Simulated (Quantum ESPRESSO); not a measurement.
TaSeS under changes of volume

One of the cells (21.778 Å³/atom); the others are scaled copies at fixed shape and fractional positions:

```
Ta Se S
1.0
     3.43333    0.00000    0.00000
    -1.71666    2.97335    0.00000
     0.00000    0.00000    6.39995
Ta Se S
1 1 1
Cartesian
  0.0000 0.0000 0.0678
  1.7167 0.9911 4.7610
  0.0000 1.9822 1.5712
```

The cell comes from a database or a generator and needn't be the stable form of this composition.

* Program: Quantum ESPRESSO 7.5
* Functional: LDA
* Potentials or basis: GBRV 1.5 LDA
* Cutoff: 762 eV
* Density cutoff: 6095 eV
* k mesh: 9 × 9 × 4
* Occupations: fermi-dirac, width 0.05 eV
* Spin: no spin polarisation

| volume (Å³/atom) | energy over the lowest point (meV/atom) | pressure (GPa) | largest force (eV/Å) |
| --- | --- | --- | --- |
| 20.471 | 0.00 | 0.2 | 0.333 |
| 20.907 | 3.12 | -2.4 | 0.017 |
| 21.342 | 12.90 | -4.8 | 0.324 |
| 21.778 | ? | ? | ? |
| 22.213 | 49.77 | -8.7 | 0.870 |
| 22.649 | 75.67 | -10.4 | 1.113 |
| 23.085 | 105.85 | -11.8 | 1.337 |

Problem. What does the run at 21.778 Å³/atom give?

Solution. Energy over the lowest point 28.67 meV/atom; pressure -6.8 GPa; largest force 0.608 eV/Å.

Worked out: A Birch-Murnaghan fit of order 3 (a polynomial in V^(-2/3)) to the other rows has its minimum at 20.50 Å³/atom with B0 = V·E''(V) = 128 GPa and B' = 4.3 at fixed shape and positions, which overstates the stiffness. It gives 28.69 meV/atom at 21.778 Å³/atom, against the run's 28.67, and -dE/dV = -6.8 GPa, against -6.8.

Energies are extrapolated to zero smearing.

Caveats: forces of over 1 eV/Å show positions far from the minimum, so gaps and moduli don't describe the material at rest (some runs).

Run times: 7 timed runs behind this (LDA single point; inputs of 3 atoms) took 33 to 37 s of wall time each (median 35 s), on 2 MPI ranks of Arm Neoverse V2. Launch command: `OMP_NUM_THREADS=1 mpirun -n 2 pw.x -nk 2 -in pw.in > pw.out`. The hosts were shared, so the times are rough.
